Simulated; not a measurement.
**WCl₄: competing structures**

Method: DFT PBE, scalar-relativistic, plane waves, PAW. All cells share a 420 eV cutoff and Γ-centred k meshes spaced at most about 0.3 Å⁻¹ (about 0.25 or finer for metals, 2π included). Spin is collinear in cells that carry moments; the others ran without spin or lost their moments.

Energies over the elements count from the elements' standard structures at the same level (Cl₂ as a molecule), with no fitted energy shifts.

These are static total energies at zero pressure. Larger cells and other orderings weren't all tried, so the list isn't exhaustive. Weakly bound directions are ill-defined at this level, which has no dispersion term (C2/m, P31m, P4/mmm, P-6m2), and this can change margins and order among such cells. Spin–orbit coupling, which can matter for W, is left out. Kohn–Sham gaps at this level usually fall short of measured ones. The magnetic state reached may not be the lowest.

Invented guesses and database cells were relaxed alike, and ends that match in structure, energy and magnetic state were merged. ΔE counts from the first row. Coordination counts Cl atoms around W (those within 1.25 times the shortest such distance or 1.15 times the sum of covalent radii; a plus sign parts nearer from farther groups). The ends were matched against large subsets of the Crystallography Open Database and the Materials Project, so a missing match doesn't prove that a structure is unreported.

| # | reached from | type and space group | atoms | Å³/atom | coordination | ΔE (meV/atom) | gap on mesh (eV) | moments | in databases |
| --- | --- | --- | --- | --- | --- | --- | --- | --- | --- |
| 1 | a Materials Project cell | C2/m (No. 12) | 10 | 29.5 | W 6 | 0 | 0.34 | none | Materials Project |
| 2 | random cell | P31m (No. 157) | 5 | 54.7 | W 4 | 300 | 0.00 | none | no match |
| 3 | ordered vacancies on the cation sites of fluorite | P4/mmm (No. 123) | 5 | 26.4 | W 8 | 466 | 0.21 | parallel, 1.4 μB | no match |
| 4 | random cell | Pm-3m (No. 221) | 5 | 21.1 | W 6 | 696 | 0.00 | none | no match |
| 5 | random cell | P6/mmm (No. 191) | 5 | 25.0 | W 2+6 | 1123 | 0.00 | parallel, 1.0 μB | no match |
| 6 | random cell | P-6m2 (No. 187) | 5 | 32.1 | W 6 | 1853 | 0.00 | opposed, unequal moments (W +2.5, Cl -0.5 μB) | no match |

The lowest: Space group C2/m (No. 12), monoclinic, a = 13.502 Å, b = 6.507 Å, c = 8.811 Å, β = 130.3°. Around W lie 4 Cl at 2.30–2.38 Å, 2 Cl at 2.53 Å and 1 W at 2.66 Å; around Cl on a site of symmetry m lie 2 W at 2.53 Å and 7 Cl at 3.27–3.29 Å; around Cl on a second site of symmetry m lie 2 W at 2.38 Å and 6 Cl at 3.27–3.39 Å; Cl on a site of symmetry 1 has 1 W at 2.30 Å, 1 Cl at 3.09 Å and 5 Cl at 3.29–3.41 Å. Its energy over the elements is −0.892 eV/atom. It lies below the elements, which doesn't yet make it stable against other compounds or structures. Materials Project cells can be hypothetical, and an observed structure of this formula, if there is one, may be missing.

```
W Cl
1.0
     6.75080   -3.25356    0.00000
     6.75080    3.25356    0.00000
    -5.69499    0.00000    6.72337
W Cl
2 8
Cartesian
  6.7508 -1.9222 0.0000
  6.7508 1.9222 0.0000
  -0.2058 0.0000 5.6753
  6.2933 0.0000 5.4652
  2.5195 -1.7062 4.9618
  2.5195 1.7062 4.9618
  5.2871 -1.7062 1.7616
  5.2871 1.7062 1.7616
  1.5133 0.0000 1.2581
  8.0124 0.0000 1.0481
```

The second: Space group P31m (No. 157), trigonal, a = 6.885 Å, c = 6.658 Å. Around W lie 4 Cl at 2.24 Å; Cl on a site of symmetry m is surrounded by 1 W at 2.24 Å; Cl on a site of symmetry 3m has 1 W at 2.24 Å. Counting Cl atoms around W, the first has W 6 and the second has W 4. Shaken at random and relaxed again, row 2 came back. Cells without such a test can be saddle points. Some candidate types were left out of the draw beforehand, so a known form may be missing.
